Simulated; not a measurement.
WSe2: stiffness from a series of strains

```xyz
6
Lattice="3.2900 0.0000 0.0000 -1.6450 2.8492 0.0000 0.0000 0.0000 12.9700" Properties=species:S:1:pos:R:3 pbc="T T T"
W     0.0000    1.8995    3.2425
W     1.6450    0.9497    9.7275
Se    0.0000    1.8995    8.0544
Se    1.6450    0.9497    1.5694
Se    0.0000    1.8995   11.4006
Se    1.6450    0.9497    4.9156
```

Atoms are numbered in the order listed.

The cell is COD entry 9009146, as deposited and not checked against the literature; nothing was relaxed.

No spin–orbit coupling, which matters for the heavy atoms here.

Level of theory: DFT, PBEsol, all-electron LAPW, scalar-relativistic.

Settings: a Γ-centred 11×11×3 k mesh, Fermi–Dirac smearing of 0.08 eV, basis error target 0.5 meV/atom, no spin polarisation.

The strain is applied along the Cartesian axes of the cell as listed (the other components stay zero). Fractional coordinates are held (clamped ions).

σ is the change of stress from the unstrained cell, whose pressure is -1.20 GPa (positive in compression); in σ tension is positive, so slopes are stress–strain coefficients at that pressure.

Only quantities that a quadratic follows smoothly over the whole series are listed; rougher ones are left out.

```
εxx = εyy  σzz (GPa)  σxx (GPa)
  -0.0300      -6.80     -10.24
  -0.0200      -4.30      -6.49
  -0.0100      -2.03      -3.09
   0.0000       0.00       0.00
   0.0100       1.82       2.80
   0.0300       4.91       7.62
```

Q: Fit the series and read off the stiffness at zero strain.

A: Least-squares fits y = p0 + p1 x + p2 x² to the rows give σzz (GPa): p1 = 195, p2 = -1000; σxx (GPa): p1 = 297, p2 = -1500. So C13 + C23 = 195 GPa and C11 + C12 = 297 GPa, for these axes.

Q: One run, at εxx = εyy = 0.0200, is withheld. Predict its row.

A: The fits give 3.48, 5.37; the run gave 3.46, 5.33.

Time and hardware: 7 timed runs behind this (inputs of 6 atoms) took 69 to 91 s of wall time each (median 75 s), on 2 threads of Intel Xeon 6975P-C (Granite Rapids). Launch command: `dft run input.yaml --threads 2 --pin off --max-ram 8192MiB --backend cpu --events-out ev --progress --plain --runs-dir out`. The hosts were shared, and the program was a development build.
